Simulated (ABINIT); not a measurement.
Crystal: CuCl2.

```xyz
3
Lattice="4.5206 0.0000 0.0000 0.0000 4.5206 0.0000 0.0000 0.0000 4.3177" Properties=species:S:1:pos:R:3 pbc="T T T"
Cu    0.0000    0.0000    0.0000
Cl    0.0000    2.2603    0.0000
Cl    2.2603    0.0000    0.0000
```

Measurements of this composition are mostly on another form, of space group No. 12.

```yaml
Program: ABINIT 10.8.3 (patched build)
Task: relaxation of cell and atoms
Functional: LDA
Potentials_or_basis: PseudoDojo NC SR LDA v0.4.1 standard
Cutoff: 1252 eV
k_mesh: 4 × 4 × 4
Occupations: fermi-dirac, width 0.05 eV
Spin: no spin polarisation
```

At the start: pressure -3.6 GPa; volume 29.41 Å³/atom.

Question: Where does the relaxation end?

Answer: Over 13 steps the energy falls by 41.9 meV/atom and the volume is 23.53 Å³/atom (-20.0 %); space group P4/mmm (No. 123, to 0.05 Å).

The path:
| step | energy change (eV) | largest force (eV/Å) | pressure (GPa) | volume (Å³) |
| --- | --- | --- | --- | --- |
| 1 | 0.0000 | 0.0000 | -3.56 | 88.24 |
| 2 | -0.0271 | 0.0000 | -3.07 | 87.28 |
| 3 | -0.0881 | 0.0000 | 0.43 | 81.99 |
| 4 | -0.0901 | 0.0000 | -0.23 | 82.78 |
| 5 | -0.0903 | 0.0000 | -0.18 | 82.68 |
| 6 | -0.0914 | 0.0000 | 0.08 | 81.90 |
| 7 | -0.0938 | 0.0000 | 0.40 | 80.42 |
| 8 | -0.1014 | 0.0000 | 1.16 | 75.85 |
| 9 | -0.1084 | 0.0000 | 2.14 | 69.06 |
| 10 | -0.1173 | 0.0000 | 1.19 | 71.24 |
| 11 | -0.1256 | 0.0000 | 0.11 | 70.71 |
| 12 | -0.1257 | 0.0000 | 0.01 | 70.54 |
| 13 | -0.1257 | 0.0000 | 0.00 | 70.60 |

Final structure:
```
Cu Cl
1.0
     4.38531    0.00000    0.00000
     0.00000    4.38531    0.00000
     0.00000    0.00000    3.67117
Cu Cl
1 2
Direct
  0.00000 0.00000 0.00000
  0.00000 0.50000 0.00000
  0.50000 0.00000 0.00000
```

Caveat: the k mesh is coarse (spacing up to 0.36 Å⁻¹), so the values aren't converged; the volume moved by over 15 %; an odd number of electrons without spin polarisation forces a metal; a magnetic or distorted state may lie lower; the run has no spin polarisation.

The LDA cell relaxation behind this (3 atoms in its input) needed 5.2 min on 4 MPI ranks of AMD EPYC 9R45 (Zen 5). The command was `mpirun --bind-to none -np 4 abinit run.abi > log 2>&1`. The host was shared, so the time is rough.
